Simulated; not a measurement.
## PbI2 (P-3m1), one atom moved over a plane

Method: DFT PBEsol, scalar-relativistic, plane waves, PAW. Cutoff 420 eV, Γ-centred 9×9×4 k-points, Gaussian smearing of 0.05 eV. Spin–orbit coupling is left out, which can shift energies with elements as heavy as these. No spin polarisation. Energies are free energies at this smearing, counted from the undisturbed cell; pressure is positive in compression.

Zero of the scan (as given, not relaxed at this level; it stands at 0.1 GPa):

```yaml
crystal:
  lattice:
    - [4.55500, 0.00000, 0.00000]
    - [-2.27750, 3.94475, 0.00000]
    - [0.00000, 0.00000, 6.97700]
  atoms:
    - { symbol: Pb, position: [0.00000, 0.00000, 0.00000] }
    - { symbol: I, position: [0.33333, 0.66667, 0.26500] }
    - { symbol: I, position: [0.66667, 0.33333, 0.73500] }
```

The cell holds layers and no dispersion correction was added, so their binding is poorly described.

Atom 2 (I) is moved by p along (1.000, 0.000, 0.000) and q along (0.000, 0.000, 1.000) (Å), all else fixed. Points are written (p, q).

Energy above the undisturbed cell in eV/cell (a dash: not computed):

```csv
p \ q,-0.200,-0.100,0.000,0.100,0.200
-0.200,0.13,0.06,?,0.04,0.08
0.000,0.07,–,0.00,–,?
0.200,0.13,0.06,?,0.04,0.08
```

(1) Fill in the withheld energies.

Answers

(1) (-0.200, 0.000): 0.04; (0.000, 0.200): 0.06; (0.200, 0.000): 0.04.

Cost: 8 of the runs behind this (PBEsol single point; inputs of 3 atoms) took 3.8 to 27 s of wall time each (median 24 s), on one thread (processor not recorded). The program was a development build.
